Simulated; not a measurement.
# CdCl$_{2}$, one cell by several methods

```xyz
3
Lattice="1.9267 1.1124 5.8192 -1.9267 1.1124 5.8192 0.0000 -2.2248 5.8192" Properties=species:S:1:pos:R:3 pbc="T T T"
Cd    0.0000    0.0000    0.0000
Cl    0.0000    0.0000   13.0932
Cl    0.0000    0.0000    4.3644
```

Atom numbers follow the list: Cd1, Cl2, Cl3.

Conventional cell: a = 3.853 Å, b = 3.853 Å, c = 17.458 Å, α = 90.00°, β = 90.00°, γ = 120.00°. Around Cd (atom 1) lie 6 Cl at 2.66 Å. Cl (atom 2) has 3 Cd at 2.66 Å as nearest neighbours.

The cell is COD entry 1011332, as deposited and not checked against the literature; nothing was relaxed. It is an old determination, and later ones may differ.

All numbers are computed: DFT, PBE, PAW with the program's default frozen-core files, scalar-relativistic; DFT, PBE, all-electron PAW with datasets made for the crystal, scalar-relativistic; DFT, PBE, all-electron LAPW, scalar-relativistic.

For PAW: a Γ-centred 9×9×9 k mesh, Fermi–Dirac smearing of 0.01 eV, cutoff 420 eV, no spin polarisation. The crystal-made all-electron datasets (AE datasets) take a cutoff of 260 eV at this cell. LAPW targets a basis error of 0.5 meV/atom. The runs share mesh, smearing and spin set-up. Plane-wave (PAW) pressures include the program's estimate of the Pulay term.

Stress and pressure are positive in compression.

Spin–orbit coupling is left out, which moves gradients at and beside heavy atoms by some per cent and at worst by a factor of two.

Levels count from the top of the valence band.

| quantity | PAW | AE datasets | LAPW |
| --- | --- | --- | --- |
| pressure (GPa) | 1.40 | 1.41 | 1.41 |
| stress xx (GPa) | 1.44 | 1.45 | 1.45 |
| stress zz (GPa) | 1.31 | 1.32 | 1.32 |
| force on Cl2, z (eV/Å) | -0.098 | -0.096 | -0.097 |
| band gap (eV) | 3.406 | 3.409 | 3.409 |
| highest filled level at F (eV) | 0.000 | 0.000 | 0.000 |
| lowest empty level at F (eV) | 4.379 | 4.379 | 4.379 |
| highest filled level at Γ (eV) | -0.204 | -0.205 | -0.205 |
| lowest empty level at Γ (eV) | 3.406 | 3.409 | 3.409 |
| highest filled level at S2 (eV) | -0.368 | -0.368 | -0.368 |
| lowest empty level at S2 (eV) | 5.156 | 5.156 | 5.156 |
| field gradient Vzz at Cd1 (10²¹ V/m²) | 1.74 | 1.75 | – |
| field gradient Vzz at Cl2 (10²¹ V/m²) | -2.78 | -2.76 | – |

PAW's pressure differs from the LAPW value by about 0.01 GPa or less.

Timing: 3 timed runs behind this (inputs of 3 atoms) needed 28 to 48 s of wall time each, on one thread (processor not recorded). The program was a development build.
